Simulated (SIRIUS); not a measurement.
# Cr (Im-3m) in SIRIUS: settings compared

Aim: see how the results for Cr move with the level of theory and the settings. Levels: AM05, rPW86PBE, OLYP, SOGGA11. Tasks: single point.

Program: SIRIUS 7.12.0. These are calculated values, not measurements. Logs are shortened: lines on timing, memory, paths and dates and some standing lists are left out, and cuts for length are marked. The log counts tension as positive stress, the text compression.

## 1. Starting point

The structure is cubic, space group Im-3m (No. 229). The conventional cell has a = 2.969 Å, b = 2.969 Å, c = 2.969 Å, α = 90.00°, β = 90.00°, γ = 90.00°. Around Cr (site symmetry m-3m) lie 8 Cr at 2.57 Å.

## 2. Single point, AM05, collinear spin, ferromagnetic start

sirius.json

```json
{
  "control": {
    "processing_unit": "cpu",
    "verbosity": 2,
    "num_bands_to_print": 14,
    "print_forces": true,
    "print_stress": true
  },
  "parameters": {
    "electronic_structure_method": "pseudopotential",
    "xc_functionals": ["XC_GGA_X_AM05", "XC_GGA_C_AM05"],
    "gk_cutoff": 9.7,
    "pw_cutoff": 19.4,
    "ngridk": [10, 10, 10],
    "shiftk": [0, 0, 0],
    "smearing": "fermi_dirac",
    "smearing_width": 0.0018374661,
    "num_bands": 14,
    "num_mag_dims": 1,
    "num_dft_iter": 100,
    "energy_tol": 1e-08,
    "density_tol": 1e-06
  },
  "iterative_solver": {
    "type": "davidson",
    "min_tolerance": 1e-10
  },
  "mixer": {
    "type": "anderson",
    "beta": 0.5,
    "max_history": 8
  },
  "settings": {
    "tol_ne": 1e-10,
    "pseudo_grid_cutoff": 6.5,
    "smooth_initial_mag": true
  },
  "unit_cell": {
    "lattice_vectors": [
      [-2.805203336453, 2.805203336453, 2.805203336453],
      [2.805203336453, -2.805203336453, 2.805203336453],
      [2.805203336453, 2.805203336453, -2.805203336453]
    ],
    "atom_coordinate_units": "lattice",
    "atom_types": ["Cr"],
    "atom_files": {
      "Cr": "Cr.json"
    },
    "atoms": {
      "Cr": [
        [0.0, 0.0, 0.0, 0.0, 0.0, 3.0]
      ]
    }
  }
}
```

Potentials or basis: PseudoDojo 0.4.1 PBE standard (scalar relativistic).

Run with:

```bash
$ upf_to_json Cr.upf
$ OMP_NUM_THREADS=1 sirius.scf --input=sirius.json --output=out.json --task=0
```

Standard output:

```text
[info] SIRIUS version : 7.12.0
[info] number of MPI ranks           : 1
[info] MPI grid                      : 1 1
[info] maximum number of OMP threads : 1
[fft] FFT context for density and potential
[fft] =====================================
[fft]   comm size                             : 1
[fft]   plane wave cutoff                     : 19.4
[fft]   grid size                             : 36 36 36   total : 46656
[fft]   grid limits                           : -17 18   -17 18   -17 18
[fft]   number of G-vectors within the cutoff : 5445
[fft]   local number of G-vectors             : 5445
[fft]   number of G-shells                    : 307
[fft] FFT context for coarse grid
[fft] =====================================
[fft]   comm size                             : 1
[fft]   plane wave cutoff                     : 19.4
[fft]   grid size                             : 36 36 36   total : 46656
[fft]   grid limits                           : -17 18   -17 18   -17 18
[fft]   number of G-vectors within the cutoff : 5445
[fft]   local number of G-vectors             : 5445
[fft]   number of G-shells                    : 307
[unit cell] lattice vectors
[unit cell]   a1 :      -2.8052033365      2.8052033365      2.8052033365
[unit cell]   a2 :       2.8052033365     -2.8052033365      2.8052033365
[unit cell]   a3 :       2.8052033365      2.8052033365     -2.8052033365
[unit cell] reciprocal lattice vectors
[unit cell]   b1 :       0.0000000000      1.1199161974      1.1199161974
[unit cell]   b2 :       1.1199161974      0.0000000000      1.1199161974
[unit cell]   b3 :       1.1199161974      1.1199161974      0.0000000000
[unit cell] unit cell volume :        88.29844017 [a.u.^3]
[unit cell] 1/sqrt(omega)    :         0.10642006
[unit cell] MT volume        :         0.00000000 ( 0.00%)
[unit cell] IT volume        :        88.29844017 (100.00%)
[unit cell] number of atom types : 1
[unit cell] type id : 0 symbol : Cr mt_radius :  16.370000 num_atoms : 1
[unit cell] total number of atoms : 1
[unit cell] number of symmetry classes : 1
[unit cell] number of PAW atoms : 0
[unit cell] atom id  type id  class id             position                      vector_field
[unit cell] ------------------------------------------------------------------------------------------
[unit cell]      0        0        0      0.00000   0.00000   0.00000      0.00000   0.00000   3.00000
[unit cell] atom id         position (Cartesian, a.u.)
[unit cell] ---------------------------------------------
[unit cell]      0       0.000000    0.000000    0.000000
[unit cell] class id : 0 atom id : 0
[unit cell] minimum bond length:     4.858755
[unit cell] total number of pseudo wave-functions: 10
[... 307 lines left out ...]
[find] atom                moment                |moment|
[find] --------------------------------------------------------------------------------
[find]    0 [  0.00000,   0.00000,  -0.00000]    0.000001
[find] total charge          : 14.000000
[find] total moment          : [  0.00000,   0.00000,  -0.00000], magnitude : 0.000004
[... 6 lines left out ...]
[find] <rho|V^{H}>                    :      37.91837714
[find] one-electron contribution      :     -31.28548720 (Ha),     -62.57097439 (Ry)
[find] hartree contribution           :      18.95918857
[find] xc contribution                :     -12.90952511
[find] ewald contribution             :     -63.56845392
[find] PAW contribution               :       0.00000000
[find] smearing (-TS)                 :      -0.00027400
[find] SCF correction                 :       0.00000125
[find] Total energy                   :     -88.80427640 (Ha),    -177.60855280 (Ry)
[find] Free energy (E-TS)             :     -88.80455040 (Ha),    -177.60910080 (Ry)
[find] band gap (eV)                  :       0.00000000
[find] Efermi                         :       0.62210602
[find] iteration : 12, RMS (target) : 7.8491e-07 (1.0000e-06) , energy difference (target) : -1.3102e-11 (1.0000e-08)
[find] bands are converged : true
[find] iterative solver converged : false
[find] converged after 13 SCF iterations!
[find] Charges and magnetic moments
[find] --------------------------------------------------------------------------------
[find] atom                moment                |moment|
[find] --------------------------------------------------------------------------------
[find]    0 [  0.00000,   0.00000,  -0.00000]    0.000001
[find] total charge          : 14.000000
[find] total moment          : [  0.00000,   0.00000,  -0.00000], magnitude : 0.000004
[find] Energy
[find] --------------------------------------------------------------------------------
[find] valence_eval_sum               :      -6.59069931
[find] <rho|V^{XC}>                   :     -13.22358926
[find] <rho|E^{XC}>                   :     -12.90952511
[find] <mag|B^{XC}>                   :      -0.00000000
[find] <rho|V^{H}>                    :      37.91837714
[find] one-electron contribution      :     -31.28548720 (Ha),     -62.57097439 (Ry)
[find] hartree contribution           :      18.95918857
[find] xc contribution                :     -12.90952511
[find] ewald contribution             :     -63.56845392
[find] PAW contribution               :       0.00000000
[find] smearing (-TS)                 :      -0.00027400
[find] SCF correction                 :       0.00000125
[find] Total energy                   :     -88.80427640 (Ha),    -177.60855280 (Ry)
[find] Free energy (E-TS)             :     -88.80455040 (Ha),    -177.60910080 (Ry)
[find] band gap (eV)                  :       0.00000000
[find] Efermi                         :       0.62210602
[ground_state] === stress tensor components [kbar] ===
[ground_state] === stress_kin ===
[ground_state] -84536.965634    0.000000    0.000000
[ground_state]     0.000000-84536.965634   -0.000000
[ground_state]     0.000000   -0.000000-84536.965634
[ground_state] === stress_har ===
[ground_state] -21057.318471    0.000000   -0.000000
[ground_state]     0.000000-21057.318471    0.000000
[ground_state]    -0.000000    0.000000-21057.318471
[ground_state] === stress_ewald ===
[ground_state] 70603.294753    0.000000    0.000000
[ground_state]     0.00000070603.294753    0.000000
[ground_state]     0.000000    0.00000070603.294753
[ground_state] === stress_vloc ===
[ground_state]  7668.230721    0.000000   -0.000000
[ground_state]     0.000000 7668.230721    0.000000
[ground_state]    -0.000000    0.000000 7668.230721
[ground_state] === stress_xc ===
[ground_state]  1145.582384    0.000000    0.000000
[ground_state]     0.000000 1145.582384   -0.000000
[ground_state]     0.000000   -0.000000 1145.582384
[ground_state] === stress_core ===
[ground_state] 11136.951457    0.000000    0.000000
[ground_state]     0.00000011136.951457    0.000000
[ground_state]     0.000000    0.00000011136.951457
[ground_state] === stress_nonloc ===
[ground_state] 15369.927882    0.000000    0.000000
[ground_state]     0.00000015369.927882    0.000000
[ground_state]     0.000000    0.00000015369.927882
[ground_state] === stress_us_nl ===
[ground_state] 15369.927882    0.000000    0.000000
[ground_state]     0.00000015369.927882    0.000000
[ground_state]     0.000000    0.00000015369.927882
[ground_state] === stress_total ===
[ground_state]   329.703093    0.000000    0.000000
[ground_state]     0.000000  329.703093   -0.000000
[ground_state]     0.000000   -0.000000  329.703093
[ground_state] ==== total Forces in Ha/bohr =====
[ground_state] atom:    0, force:       0.0000000      0.0000000      0.0000000
[... 8 lines left out ...]
[ground_state] ==== Ewald forces from ions =====
[ground_state] atom:    0, force:       0.0000000      0.0000000      0.0000000
[~DFT_ground_state] local op. applied: 36709
[~DFT_ground_state] evp. work count: 11150.9
[~DFT_ground_state] number of iterative solver steps: 1898
```

Run time: 27 s. Hardware: 1 thread of Intel Xeon Platinum 8488C (Sapphire Rapids), shared host; peak memory 0.2 GiB.

Results:

```yaml
Free_energy: -2416.4949 eV
Pressure: -33.0 GPa
Band_gap_on_the_k_mesh: none (metal or under the smearing width)
```

Caveat: the starting moments collapsed, and a magnetic state may lie lower; the pressure on the cell as given is tens of GPa; the potentials were made for another functional, which shifts forces and pressure.

## 3. Single point, rPW86PBE, collinear spin, ferromagnetic start

sirius.json: that of step 2 with these lines changed.

```diff
@@ -10,3 +10,3 @@
     "electronic_structure_method": "pseudopotential",
-    "xc_functionals": ["XC_GGA_X_AM05", "XC_GGA_C_AM05"],
+    "xc_functionals": ["XC_GGA_X_RPW86", "XC_GGA_C_PBE"],
     "gk_cutoff": 9.7,
```

Potentials or basis: PseudoDojo 0.4.1 PBE standard (scalar relativistic).

Run with:

```bash
$ upf_to_json Cr.upf
$ OMP_NUM_THREADS=1 sirius.scf --input=sirius.json --output=out.json --task=0
```

Wall time 31 s (1 thread of Intel Xeon Platinum 8488C (Sapphire Rapids), shared host); peak memory 0.2 GiB.

The run converged. Its results:

- Free energy: -2424.5351 eV
- Pressure: -18.5 GPa
- Band gap on the k mesh: none (metal or under the smearing width)

Caveat: the starting moments collapsed, and a magnetic state may lie lower; the potentials were made for another functional, which shifts forces and pressure.

## 4. Single point, OLYP, collinear spin, ferromagnetic start

sirius.json: that of step 3 with these lines changed.

```diff
@@ -10,3 +10,3 @@
     "electronic_structure_method": "pseudopotential",
-    "xc_functionals": ["XC_GGA_X_RPW86", "XC_GGA_C_PBE"],
+    "xc_functionals": ["XC_GGA_X_OPTX", "XC_GGA_C_LYP"],
     "gk_cutoff": 9.7,
```

Run with:

```bash
$ upf_to_json Cr.upf
$ OMP_NUM_THREADS=1 sirius.scf --input=sirius.json --output=out.json --task=0
```

Wall time 31 s (1 thread of Intel Xeon Platinum 8488C (Sapphire Rapids), shared host); peak memory 0.2 GiB.

It converged, with:

* Free energy: -2426.1021 eV
* Pressure: -25.3 GPa
* Band gap on the k mesh: none (metal or under the smearing width)

Caveat: the starting moments collapsed, and a magnetic state may lie lower; the potentials were made for another functional, which shifts forces and pressure.

## 5. Single point, SOGGA11, collinear spin, ferromagnetic start

sirius.json: that of step 4 with these lines changed.

```diff
@@ -10,3 +10,3 @@
     "electronic_structure_method": "pseudopotential",
-    "xc_functionals": ["XC_GGA_X_OPTX", "XC_GGA_C_LYP"],
+    "xc_functionals": ["XC_GGA_X_SOGGA11", "XC_GGA_C_SOGGA11"],
     "gk_cutoff": 9.7,
```

Run with:

```bash
$ upf_to_json Cr.upf
$ OMP_NUM_THREADS=1 sirius.scf --input=sirius.json --output=out.json --task=0
```

Run time: 28 s. Hardware: 1 thread of Intel Xeon Platinum 8488C (Sapphire Rapids), shared host; peak memory 0.2 GiB.

It converged, with:

| Item | Value |
| --- | --- |
| Free energy | -2423.5232 eV |
| Pressure | -17.0 GPa |
| Band gap on the k mesh | none (metal or under the smearing width) |

Caveat: the starting moments collapsed, and a magnetic state may lie lower; the potentials were made for another functional, which shifts forces and pressure.
